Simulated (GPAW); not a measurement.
Runs of GPAW 26.7.0 on GaN. It takes space group P6_3mc (No. 186, hexagonal). The conventional cell has a = 3.180 Å, b = 3.180 Å, c = 5.166 Å, α = 90.00°, β = 90.00°, γ = 120.00°. Ga (site symmetry 3m) is surrounded by 4 N at 1.94 to 1.95 Å. N (site symmetry 3m) is surrounded by 4 Ga at 1.94 to 1.95 Å. 

| task | level | potentials or basis | spin | cell | k mesh | cutoff (eV) | smearing | maxiter | optimizer | fmax | max steps | target pressure | gap on the mesh (eV) | pressure (GPa) | largest force (eV/Å) |
| --- | --- | --- | --- | --- | --- | --- | --- | --- | --- | --- | --- | --- | --- | --- | --- |
| single point | PBEsol | PAW data sets generated in the run's folder for this functional, pw | off | volume scaled by 1.08 | 8 × 8 × 4 | 650 | fermi-dirac 0.05 eV | 80 | - | - | - | - | (b) | -9.4 | 0.15 |
| single point | LDA | the program's PAW data sets (release 1.2.1) made for this functional, pw | off | volume scaled by 1.08 | 8 × 8 × 4 | 650 | fermi-dirac 0.01 eV | 150 | - | - | - | - | 1.56 | (a) | (c) |
| relaxation of cell and atoms | BP86 | PAW data sets generated in the run's folder for this functional, pw | off | relaxed to -1 GPa | 7 × 7 × 4 | 800 | fermi-dirac 0.05 eV | 150 | BFGS | 0.02 eV/Å | 60 | -1 GPa | 1.57 | -1.1 | 0.01 |
| band structure | vdW-DF | GPAW PAW data sets (gpaw-data 1.2.1), pw | SOC, no magnetisation | as given | 7 × 7 × 4 | 800 | fermi-dirac 0.05 eV | 150 | - | - | - | - | 2.24 | - | 0.18 |
| optical spectrum | LDA | the program's PAW data sets (release 1.2.1) made for this functional, pw | off | volume scaled by 1.08 | 8 × 8 × 4 | 650 | fermi-dirac 0.001 eV | 150 | - | - | - | - | 1.56 | - | - |

**Question.** Estimate the missing entries.

**Answer.** (a) -14.6; (b) 1.49; (c) 0.14.

Caveats: the cutoff is short for stress and forces, so pressures can be off by a GPa or more (some runs); the real-space grid changes only in steps as the cell moves (some runs); spin-orbit coupling was added after a scalar SCF, so levels and gaps hold it while energy, forces, pressure and moments don't (some runs); this program's spin-orbit splittings come out too wide for heavy elements (some runs); the PAW data sets were made with another functional, which shifts forces and pressure a little (some runs); the long-wavelength limit can be off by a per cent or two (some runs).

A k mesh can miss the band edges, and rows without SOC leave out spin-orbit coupling on Ga.

Runs at the PBE level aren't shown here.

Run times: 5 timed runs behind this (inputs of 4 atoms) took 16 s to 3.7 min of wall time each (median 55 s), on one thread of Arm Neoverse V1 or Arm Neoverse V2. For example: PBEsol single point, 16 s; LDA single point, 16 s; vdW-DF band structure with spin-orbit coupling, 55 s; BP86 cell relaxation, 2.1 min. Each time covers all that its run computed. The hosts were shared, so the times are rough.
